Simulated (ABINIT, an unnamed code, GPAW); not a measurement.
**HfPbO3: 3 runs at one level of theory**

```
Pb Hf O
1.0
     4.15548    0.00000    0.00000
     0.00000    4.15548    0.00000
     0.00000    0.00000    4.15548
Pb Hf O
1 1 3
Cartesian
  0.0000 0.0000 0.0000
  2.0777 2.0777 2.0777
  2.0777 2.0777 0.0000
  2.0777 0.0000 2.0777
  0.0000 2.0777 2.0777
```

The cell comes from a database or a generator and needn't be the stable form of this composition.

Alike in all runs: task single point; functional PBEsol; k mesh 7 × 7 × 7; occupations fermi-dirac, width 0.05 eV; no spin polarisation; no spin-orbit coupling. Pressure is positive in compression and, in plane waves, holds the error of the finite cutoff.

```csv
program and potentials,plane-wave cutoff (eV),notes,pressure (GPa)
"ABINIT, PseudoDojo NC SR PBEsol v0.4.1 standard",1143,-,-5.87
"GPAW, PAW data sets generated for this functional",800,-,-4.04
"unnamed code, all-electron LAPW, scalar-relativistic",-,-,-4.38
```

The pressure spans -5.87 (ABINIT, PseudoDojo NC SR PBEsol v0.4.1 standard) to -4.04 GPa (GPAW, PAW data sets generated for this functional), with all-electron results at -4.38.

The functional is the same throughout but for its coding, so the spread measures potentials, basis and numerics; runs on potential files found faulty are left out.

Wall time with 5 atoms in the input: PBEsol single point in the unnamed code, 15 s on 4 threads of Arm Neoverse V2. Time covers all that its run computed. The hosts were shared, so times are rough. The unnamed code was a development build.
